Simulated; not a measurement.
**Convergence of FeCo₃ with the plane-wave cutoff**

Computed with DFT r2SCAN, scalar-relativistic, plane waves, PAW.

```yaml
crystal:
  lattice:
    - [2.46601, 0.00000, 0.00000]
    - [0.00000, 2.46601, 0.00000]
    - [0.00000, 0.00000, 7.06346]
  atoms:
    - { symbol: Fe, position: [0.00000, 0.00000, 0.00000] }
    - { symbol: Co, position: [0.50000, 0.50000, 0.74540] }
    - { symbol: Co, position: [0.00000, 0.00000, 0.50000] }
    - { symbol: Co, position: [0.50000, 0.50000, 0.25460] }
```

| Quantity | Value |
| --- | --- |
| Γ-centred k-mesh | 16×16×6 |
| occupation rule | Gaussian smearing, 0.1 eV |
| list of starting moments (μB, in atom order) | 3.1 2.09 2.12 2.09 |
| check for lower electronic states after the SCF | asked for but not made |
| valence charge of the PAW sets | Fe 16, Co 17 |

The atoms stay fixed while the plane-wave cutoff is varied. ΔE is the energy extrapolated to zero smearing, less that of the reference run (850 eV). The cell isn't necessarily relaxed at this level. Pressure is positive in compression and holds a correction for the finite cutoff (Pulay stress).

Times are rough; the reference took 3.1 min on 1 thread of Intel(R) Xeon(R) 6975P-C (Granite Rapids), on a shared host, peak memory 1.5 GiB.

(1) Tried: 150, 200, 250, 300, 350, 380, 460, 500, 520, 600, 700, 850 eV. From which plane-wave cutoff on does the energy per atom stay within 100, 10 and 1 meV of the reference?

The check for lower electronic states wasn't made in the runs 150, 200, 250, 300, 350, 380, 460, 500, 520, 600, 700, 850. Moments started parallel; other magnetic orders weren't tried and can lie lower.

## Answers

(1) 350 for 100 meV, 460 for 10 meV, 700 for 1 meV. The reference itself isn't shown to be converged. At 460 eV, where the energy is within 10 meV, force components already agree to within 0.002 eV/Å, where the largest force is 0.437 eV/Å.

```csv
cutoff (eV),ΔE (meV/atom),P (GPa),largest change of a force component (eV/Å),cell moment (μB),plane waves at Γ,wall time (s)
150,97764,50.29,9.646,0.00,187,31
200,20566,-49.49,0.493,7.79,273,100
250,3939,24.15,0.207,8.04,391,71
300,504,11.63,0.059,8.06,519,63
350,42.1,6.53,0.009,8.11,649,91
380,11.4,6.64,0.004,8.11,715,92
460,4.12,6.64,0.002,8.11,965,120
500,2.28,6.63,0.001,8.11,1125,130
520,1.75,6.63,0.001,8.11,1167,140
600,1.09,6.65,0.000,8.11,1385,160
700,0.72,6.63,0.000,8.11,1831,210
850,0.00,6.63,0.000,8.11,2397,190
```

2 further runs of this set didn't finish or converge.